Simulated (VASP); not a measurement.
# InGaP2 (R3m) in VASP: single point with LDA

Aim: the single point of InGaP2 with LDA.

Everything below comes from runs of VASP 6.6.1. Logs are shortened: lines on timing, memory, paths and dates and some standing lists are left out, and cuts for length are marked.

## (1) The structure

It takes space group R3m (No. 160, trigonal). The conventional cell has a = 4.055 Å, b = 4.055 Å, c = 19.903 Å, α = 90.00°, β = 90.00°, γ = 120.00°. Around In (site symmetry 3m) lie 4 P at 2.52 to 2.58 Å. Around Ga (site symmetry 3m) lie 4 P at 2.38 to 2.45 Å. P (site symmetry 3m) is surrounded by 1 Ga at 2.38 Å and 3 In at 2.52 Å. P (site symmetry 3m) has 3 Ga at 2.45 Å and 1 In at 2.58 Å as nearest neighbours.

The cell comes from a database or a generator and needn't be the stable form of this composition.

## (2) Single point, LDA

The input, INCAR:

```
PREC = Accurate
ENCUT = 520
EDIFF = 1E-6
ISMEAR = 0
SIGMA = 0.1
LREAL = F
LASPH = T
NELM = 100
ALGO = Normal
ISIF = 2
LWAVE = F
LCHARG = F
NBANDS = 26
```

The input, KPOINTS:

```
regular mesh
0
Gamma
  6 6 6
```

The input, POSCAR:

```
InGaP2
1.0
    2.0273717651      1.1705036343      6.6343427726
   -2.0273717651      1.1705036343      6.6343427726
    0.0000000000     -2.3410072687      6.6343427726
In Ga P
1 1 2
Direct
    0.5002470000      0.5002470000      0.5002470000
    0.0002190000      0.0002190000      0.0002190000
    0.1195750000      0.1195750000      0.1195750000
    0.6299580000      0.6299580000      0.6299580000
```

Potentials or basis: VASP PAW LDA potentials, release 64 (In_d, Ga_d, P).

Launch:

```
$ cat potpaw_LDA.64/In_d/POTCAR potpaw_LDA.64/Ga_d/POTCAR potpaw_LDA.64/P/POTCAR > POTCAR
$ mpirun -np 1 vasp_std > vasp.out
```

OUTCAR:

```text
PREC = Accurate
   ENCUT = 520
   EDIFF = 1E-6
   ISMEAR = 0
   LREAL = F
   LASPH = T
   NELM = 100
   ISIF = 2

 ion  position               nearest neighbor table
   1  0.500  0.500  0.500-   3 2.52   3 2.52   3 2.52   4 2.58
   2  0.000  0.000  0.000-   3 2.38   4 2.45   4 2.45   4 2.45
   3  0.120  0.120  0.120-   2 2.38   1 2.52   1 2.52   1 2.52
   4  0.630  0.630  0.630-   2 2.45   2 2.45   2 2.45   1 2.58

  LATTYP: Found a trigonal (rhomboedric) cell.
 ALAT       =     7.0352554365
 COS(alpha) =     0.8339124639

  Lattice vectors:

 A1 = (   2.0273717651,   1.1705036343,   6.6343427726)
 A2 = (  -2.0273717651,   1.1705036343,   6.6343427726)
 A3 = (   0.0000000000,  -2.3410072687,   6.6343427726)

Analysis of symmetry for initial positions (statically):
=====================================================================
 Subroutine PRICEL returns:
 Original cell was already a primitive cell.

 Routine SETGRP: Setting up the symmetry group for a
 trigonal (rhombohedral) supercell.

 Subroutine GETGRP returns: Found  6 space group operations
 (whereof  6 operations were pure point group operations)
 out of a pool of 12 trial point group operations.

The static configuration has the point symmetry C_3v.

Analysis of symmetry for dynamics (positions and initial velocities):
=====================================================================
 Subroutine PRICEL returns:
 Original cell was already a primitive cell.

 Routine SETGRP: Setting up the symmetry group for a
 trigonal (rhombohedral) supercell.

 Subroutine GETGRP returns: Found  6 space group operations
 (whereof  6 operations were pure point group operations)
 out of a pool of 12 trial point group operations.

The dynamic configuration has the point symmetry C_3v.

 Subroutine INISYM returns: Found  6 space group operations
 (whereof  6 operations are pure point group operations),
 and found     1 'primitive' translations

----------------------------------------------------------------------------------------

                                     Primitive cell

  volume of cell :      94.4616

  direct lattice vectors                    reciprocal lattice vectors
     2.027371765  1.170503634  6.634342773     0.246624723  0.142388850  0.050243610
    -2.027371765  1.170503634  6.634342773    -0.246624723  0.142388850  0.050243610
     0.000000000 -2.341007269  6.634342773     0.000000000 -0.284777700  0.050243610

  length of vectors
     7.035255436  7.035255436  7.035255436     0.289176000  0.289176000  0.289176000

  position of ions in fractional coordinates (direct lattice)
     0.500247000  0.500247000  0.500247000
     0.000219000  0.000219000  0.000219000
     0.119575000  0.119575000  0.119575000
     0.629958000  0.629958000  0.629958000

  ion indices of the primitive-cell ions
   primitive index   ion index
                 1           1
                 2           2
                 3           3
                 4           4

----------------------------------------------------------------------------------------

 KPOINTS: regular mesh

Automatic generation of k-mesh.
 Grid dimensions read from file:
 generate k-points for:    6    6    6

 Generating k-lattice:

  Cartesian coordinates                     Fractional coordinates (reciprocal lattice)
     0.041104121  0.023731475  0.008373935     0.166666667 -0.000000000 -0.000000000
    -0.041104121  0.023731475  0.008373935    -0.000000000  0.166666667 -0.000000000
     0.000000000 -0.047462950  0.008373935     0.000000000  0.000000000  0.166666667

  Length of vectors
     0.048196000  0.048196000  0.048196000

  Shift w.r.t. Gamma in fractional coordinates (k-lattice)
     0.000000000  0.000000000  0.000000000

 Subroutine IBZKPT returns following result:
 ===========================================

 Found     32 irreducible k-points:

 Following reciprocal coordinates:
            Coordinates               Weight
  0.000000  0.000000  0.000000      1.000000
  0.166667  0.000000 -0.000000      6.000000
  0.333333  0.000000  0.000000      6.000000
  0.500000  0.000000  0.000000      3.000000
  0.166667  0.166667 -0.000000      6.000000
  0.333333  0.166667  0.000000     12.000000
[... 16 lines left out ...]
  0.500000  0.500000  0.166667      6.000000
 -0.333333  0.500000  0.166667     12.000000
 [... further k-points ...]
   k-points           NKPTS =     32   k-points in BZ     NKDIM =     32   number of bands    NBANDS=     26
   number of dos      NEDOS =    301   number of ions     NIONS =      4
   total plane-waves  NPLWV = 157464
   dimension x,y,z NGX =    54 NGY =   54 NGZ =   54
   dimension x,y,z NGXF=   108 NGYF=  108 NGZF=  108
   ions per type =               1   1   2
   NGX,Y,Z   is equivalent  to a cutoff of  12.76, 12.76, 12.76 a.u.
   NGXF,Y,Z  is equivalent  to a cutoff of  25.52, 25.52, 25.52 a.u.
 SYSTEM =  unknown system
   PREC   = accura    normal or accurate (medium, high low for compatibility)
   ISTART =      0    job   : 0-new  1-cont  2-samecut
   ICHARG =      2    charge: 1-file 2-atom 10-const
   ISPIN  =      1    spin polarized calculation?
   LNONCOLLINEAR =      F non collinear calculations
   LSORBIT =      F    spin-orbit coupling
   LASPH  =      T    aspherical Exc in radial PAW
   ENCUT  =  520.0 eV  38.22 Ry    6.18 a.u.  13.08 13.08 13.08*2*pi/ulx,y,z
   NELM   =    100;   NELMIN=  2; NELMDL= -5     # of ELM steps
   EDIFF  = 0.1E-05   stopping-criterion for ELM
   LREAL  =      F    real-space projection
   EDIFFG = 0.1E-04   stopping-criterion for IOM
   NSW    =      0    number of steps for IOM
   IBRION =     -1    ionic relax: 0-MD 1-quasi-New 2-CG
   NFREE  =      0    steps in history (QN), initial steepest desc. (CG)
   ISIF   =      2    stress and relaxation
   ISYM   =      2    0-nonsym 1-usesym 2-fastsym
   POTIM  = 0.5000    time-step for ionic-motion
   TEBEG  =    0.0;   TEEND  =   0.0 temperature during run
   PSTRESS=    0.0 pullay stress
   NELECT =      36.0000    total number of electrons
   NUPDOWN=      -1.0000    fix difference up-down
   EMIN   =  10.00;   EMAX   =-10.00  energy-range for DOS
   EFERMI =   0.00;   METHOD = LEGACY
   ISMEAR =     0;   SIGMA  =   0.10  broadening in eV -4-tet -1-fermi 0-gaus
   EFERMI_NEDOS =   21; number of points for ismear=-14 and -15
   IALGO  =     38    algorithm
   IMIX   =      4    mixing-type and parameters
     AMIX     =   0.40;   BMIX     =  1.00
     AMIX_MAG =   1.60;   BMIX_MAG =  1.00
  volume/ion in A,a.u.               =      23.62       159.36
  Fermi-wavevector in a.u.,A,eV,Ry     =   1.186927  2.242966 19.167819  1.408795
  Thomas-Fermi vector in A             =   2.323089
   LORBIT       =      0    0 simple, 1 ext, 2 COOP (PROOUT), +10 PAW based schemes
   GGA     = CA    functional components
   LHFCALC =     F    Hartree Fock is set to
   AEXX    =    0.0000 exact exchange contribution
   IVDW    =     0    specifies the selected vdW correction
   LEPSILON=     F    determine dielectric tensor
   LRPA    =     F    only Hartree local field effects (RPA)
 non-spin polarized calculation
 Gauss-broadening in eV      SIGMA  =   0.10
  energy-cutoff  :      520.00
  volume of cell :       94.46
 maximum number of plane-waves:      2574
 NGX is ok and might be reduce to    54
   NGX = 27   NGY = 27   NGZ = 27

 number of electron      35.9999996 magnetization

 Free energy of the ion-electron system (eV)
  ---------------------------------------------------
  ext. energy  EPLUGINS =         0.00000000
  ---------------------------------------------------
  free energy    TOTEN  =       -19.88026353 eV

  energy without entropy =      -19.88024305  energy(sigma->0) =      -19.88025329

 E-fermi :   4.6678     XC(G=0):  -9.6950

 val. band max:        4.4697417673   @ k =   0.0000   0.0000   0.0000
 cond. band min:       4.8489416263   @ k =   0.0000   0.0000   0.0000
 fundamental gap:      0.3791998590
 Fermi energy:         4.6678174933

 k-point     1 :       0.0000    0.0000    0.0000
  band No.  band energies     occupation
      1     -10.3796      2.00000
      2     -10.3242      2.00000
      3     -10.3242      2.00000
      4     -10.2670      2.00000
      5     -10.2670      2.00000
      6      -9.7368      2.00000
[... 18 lines left out ...]
     25       9.1665      0.00000
     26      11.7598      0.00000

 k-point     2 :       0.1667    0.0000   -0.0000
  band No.  band energies     occupation
      1     -10.3770      2.00000
      2     -10.3313      2.00000
      3     -10.3181      2.00000
      4     -10.2697      2.00000
      5     -10.2661      2.00000
      6      -9.7512      2.00000
[... 18 lines left out ...]
     25       9.9371      0.00000
     26      11.6915      0.00000

 k-point     3 :       0.3333    0.0000    0.0000
  band No.  band energies     occupation
      1     -10.3767      2.00000
      2     -10.3407      2.00000
      3     -10.3073      2.00000
      4     -10.2748      2.00000
      5     -10.2629      2.00000
      6      -9.8000      2.00000
[... 18 lines left out ...]
     25      11.2632      0.00000
     26      11.5228      0.00000

 k-point     4 :       0.5000    0.0000    0.0000
  band No.  band energies     occupation
      1     -10.3798      2.00000
      2     -10.3423      2.00000
      3     -10.3028      2.00000
      4     -10.2772      2.00000
      5     -10.2603      2.00000
      6      -9.8252      2.00000
[... 18 lines left out ...]
     25      10.8679      0.00000
     26      11.2108      0.00000

 k-point     5 :       0.1667    0.1667   -0.0000
  band No.  band energies     occupation
      1     -10.3771      2.00000
      2     -10.3312      2.00000
      3     -10.3183      2.00000
      4     -10.2697      2.00000
      5     -10.2662      2.00000
      6      -9.7512      2.00000
[... 18 lines left out ...]
     25      10.0801      0.00000
     26      11.1444      0.00000

 k-point     6 :       0.3333    0.1667    0.0000
  band No.  band energies     occupation
      1     -10.3748      2.00000
      2     -10.3400      2.00000
      3     -10.3107      2.00000
      4     -10.2728      2.00000
      5     -10.2650      2.00000
      6      -9.7809      2.00000
[... 427 lines left out ...]
 k-point    21 :      -0.3333    0.3333    0.1667
  band No.  band energies     occupation
      1     -10.3755      2.00000
      2     -10.3461      2.00000
      3     -10.3054      2.00000
      4     -10.2751      2.00000
      5     -10.2637      2.00000
      6      -9.8101      2.00000
[... 18 lines left out ...]
     25      11.3323      0.00000
     26      12.2161      0.00000

 k-point    22 :      -0.1667    0.3333    0.1667
  band No.  band energies     occupation
      1     -10.3752      2.00000
      2     -10.3460      2.00000
      3     -10.3057      2.00000
      4     -10.2750      2.00000
      5     -10.2636      2.00000
      6      -9.8093      2.00000
[... 18 lines left out ...]
     25      11.2583      0.00000
     26      11.5595      0.00000

 k-point    23 :       0.5000    0.5000    0.1667
  band No.  band energies     occupation
      1     -10.3784      2.00000
      2     -10.3416      2.00000
      3     -10.3076      2.00000
      4     -10.2754      2.00000
      5     -10.2631      2.00000
      6      -9.7995      2.00000
[... 18 lines left out ...]
     25      11.8837      0.00000
     26      12.2408      0.00000

 k-point    24 :      -0.3333    0.5000    0.1667
  band No.  band energies     occupation
      1     -10.3761      2.00000
      2     -10.3466      2.00000
      3     -10.3055      2.00000
      4     -10.2753      2.00000
      5     -10.2638      2.00000
      6      -9.8092      2.00000
[... 18 lines left out ...]
     25      11.7641      0.00000
     26      12.2151      0.00000

 [... further k-points ...]
[... 5 lines left out ...]
  --------------------------------------------------------------------------------------
  -------------------------------------------------------------------------------------
  Total       -2.5523611     -2.5523611     -2.6457010      0.0000000      0.0000000      0.0000000
  in kB      -43.2909763    -43.2909763    -44.8741284      0.0000000      0.0000000      0.0000000
  external PRESSURE =     -43.8186937 kB  Pullay stress =       0.0000000 kB

 VOLUME and BASIS-vectors are now :
 -----------------------------------------------------------------------------
  energy-cutoff  :      520.00
  volume of cell :       94.46
      direct lattice vectors                 reciprocal lattice vectors
     2.027371765  1.170503634  6.634342773     0.246624723  0.142388850  0.050243610
    -2.027371765  1.170503634  6.634342773    -0.246624723  0.142388850  0.050243610
     0.000000000 -2.341007269  6.634342773     0.000000000 -0.284777700  0.050243610

 POSITION                                       TOTAL-FORCE (eV/Angst)
 -----------------------------------------------------------------------------------
      0.00000     -0.00000      9.95643         0.000000     -0.000000      0.004547
      0.00000     -0.00000      0.00436         0.000000     -0.000000      0.041226
      0.00000     -0.00000      2.37990         0.000000     -0.000000      0.023140
      0.00000     -0.00000     12.53807         0.000000      0.000000     -0.068914
 -----------------------------------------------------------------------------------
    total drift:                               -0.000000      0.000000      0.000394

  FREE ENERGIE OF THE ION-ELECTRON SYSTEM (eV)
  ---------------------------------------------------
  free  energy   TOTEN  =       -19.8802635340 eV

  energy  without entropy=      -19.8802430479  energy(sigma->0) =      -19.88025329
```

It took 2.4 min on 1 thread of AMD EPYC 7R43 (Zen 3), shared host; peak memory 0.3 GiB.

What came out:

| Item | Value |
| --- | --- |
| Free energy | -19.8803 eV |
| Pressure | -4.4 GPa |
| Largest force | 0.069 eV/Å |
| Band gap on the k mesh | 0.38 eV, direct |

Forces in eV/Å, atoms in the order of the input:
```
In   0.000  0.000  0.005
Ga   0.000  0.000  0.041
P    0.000  0.000  0.023
P    0.000  0.000 -0.069
```

Levels at points of the mesh, in eV from the valence-band top:
| k point | band 16 | band 17 | band 18 | band 19 | band 20 | band 21 |
| --- | --- | --- | --- | --- | --- | --- |
| (0.00, 0.00, 0.00) | -0.19 | 0.00 | 0.00 | 0.38 | 1.43 | 3.71 |
| (0.50, 0.00, 0.00) | -2.91 | -2.13 | -1.62 | 1.86 | 2.71 | 4.21 |
| (0.50, 0.50, 0.00) | -2.49 | -1.10 | -1.01 | 1.08 | 1.57 | 1.87 |
| (0.50, 0.50, 0.50) | -0.96 | -0.38 | -0.38 | 0.98 | 2.15 | 4.19 |

Caveat: spin-orbit coupling is left out, which moves the levels of the heavy elements.
